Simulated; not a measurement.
**Compressing CaCl$_{2}$**

Level of theory: DFT PBEsol, scalar-relativistic, plane waves, PAW. Run with 420 eV cutoff, 6×6×6 k-mesh, Gaussian smearing of 0.02 eV, no spin polarisation.

Starting point, cell and atoms relaxed:

```
Ca Cl
1.0
     0.00000    3.31211    3.31211
     3.31211    0.00000    3.31211
     3.31211    3.31211    0.00000
Ca Cl
1 2
Direct
  0.00000 0.00000 0.00000
  0.25000 0.25000 0.25000
  0.75000 0.75000 0.75000
```

Cell and atoms are relaxed at each pressure within the symmetry of the start, at zero temperature, so transitions that lower the symmetry aren't seen. The k-mesh given is that at zero pressure and may differ at others. a, b and c are the lengths of the cell vectors above. Gaps are Kohn–Sham gaps over the whole zone.

```tsv
P (GPa)	V (Å³/atom)	V/V0	a (Å)	b (Å)	c (Å)
-3	26.32	1.086	4.815	4.815	4.815
0	24.22	1.000	4.684	4.684	4.684
3	22.83	0.943	4.593	4.593	4.593
8	21.16	0.873	4.477	4.477	4.477
15	19.55	0.807	4.361	4.361	4.361
30	17.38	0.717	4.193	4.193	4.193
60	14.95	0.617	3.988	3.988	3.988
```

What bulk modulus and pressure derivative fit these points?

A third-order Birch–Murnaghan fit gives B0 = 44 GPa and B0' = 4.2.

What does pressure do to the gap?

The gaps are 4.77 eV at -3 GPa, 4.70 eV at 0 GPa, 4.62 eV at 3 GPa, 4.49 eV at 8 GPa, 4.30 eV at 15 GPa, 3.95 eV at 30 GPa, 3.38 eV at 60 GPa.

This fluorite-type form isn't the usual stable structure of the compound.

Run times: 14 of the runs behind this (inputs of 3 atoms) needed 2 to 6 s of wall time each (median 3.3 s), on one thread (processor not recorded). For example: PBEsol cell relaxation, 3.5 s. The program was a development build.
